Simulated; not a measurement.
## YNbO4: reading a single point

```
Y Nb O
1.0
    -0.15375    5.46524    3.50673
     3.64500    0.00000    3.50673
     3.95250    0.00000   -3.50673
Y Nb O
2 2 8
Direct
  0.75260 0.62370 0.12630
  0.24740 0.37630 0.87370
  0.71560 0.14220 0.60780
  0.28440 0.85780 0.39220
  0.56360 0.42990 0.77900
  0.56360 0.00650 0.28460
  0.43640 0.57010 0.22100
  0.43640 0.99350 0.71540
  0.91980 0.28780 0.55430
  0.91980 0.79240 0.86550
  0.08020 0.71220 0.44570
  0.08020 0.20760 0.13450
```

Level: PBE, no spin polarisation; 420 eV; 5×5×5 Γ-centred mesh; gaussian occupations (width 0.0164 eV); the program, fixed geometry.

(1) Describe some of the short contacts.

(2) Which element gives electrons and which takes them?

(3) Where is the largest force?

(4) Is it stable against the elements?

(5) What is the character of the valence top and the conduction bottom?

(6) What does the stress say?

(7) What is the band gap?

Origin: a database entry at a rescaled volume.

Results:

(1) Nb–O at 1.82 Å: least valence density 1.32 e/Å³ and ELF 0.34 there. Y–O at 2.30 Å: least valence density 0.39 e/Å³ and ELF 0.16 there. Both are smooth PAW fields, read partly inside the augmentation spheres.

(2) Bader charges in e: Y +2.24, Nb +2.69, O -1.27 to -1.20. In the mean Nb gives up most and O takes most.

(3) The largest is on Nb3 (and as large on other atoms): 1.21 eV/Å, components (0.00, -1.21, 0.00). It makes 128° with the line to a nearest neighbour, O9 at 1.82 Å.

(4) -3.16 eV an atom against the elements' usual phases (free molecules for gases, crystals otherwise, with no correction for O₂ or N₂), so it is bound against them; other compounds may still compete. Relaxing would lower it.

(5) Within 0.7 eV of the edges, the states project mainly on O p (95 %) below the gap and on Nb d (67 %) and O p (20 %) above it.

(6) The pressure is 7.0 GPa (compression positive), so with the atoms held at these fractions the cell would first expand; the forces are large, so a full relaxation may end otherwise. The principal stresses 4.7, 7.2, 9.1 GPa differ, so its shape would change too.

(7) The gap is 3.70 eV, indirect (the least direct gap found is 3.83 eV). A semilocal functional usually gives too small a gap.

Run time: the run behind this (12 atoms in its input) took 3.3 min of wall time on one thread (processor not recorded). The program was a development build.
